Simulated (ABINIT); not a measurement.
Crystal: InTe.

```
CELL_PARAMETERS angstrom
0.00000 3.08000 3.08000
3.08000 0.00000 3.08000
3.08000 3.08000 0.00000
ATOMIC_POSITIONS crystal
Te 0.50000 0.50000 0.50000
In 0.00000 0.00000 0.00000
```

Base run:

```yaml
Program: ABINIT 10.8.3 (patched build)
Functional: AM05
Potentials_or_basis: JTH PAW PBE v2.0
Cutoff: 707 eV
k_mesh: 8 × 8 × 8
Occupations: fermi-dirac, width 0.05 eV
Spin: no spin polarisation
```

Its results: band gap on the k mesh none (metal or under the smearing width); pressure 0.1 GPa.

Q: The run is repeated on the same cell with these changes: functional from AM05 to LDA. What comes out?

A: Band gap on the k mesh none (metal or under the smearing width); pressure -1.6 GPa.

LDA binds more tightly than AM05, so the same cell stands under less pressure.

Caveats: the PAW data sets were made with another functional, which shifts forces and pressure a little.

Wall time of the runs with 2 atoms in the input: LDA single point, 22 s; AM05 single point, 33 s. They ran on one thread of Intel Xeon 6975P-C (Granite Rapids). Launch command: `abinit run.abi > log 2>&1`. Each time covers all that its run computed. The hosts were shared, so the times are rough.
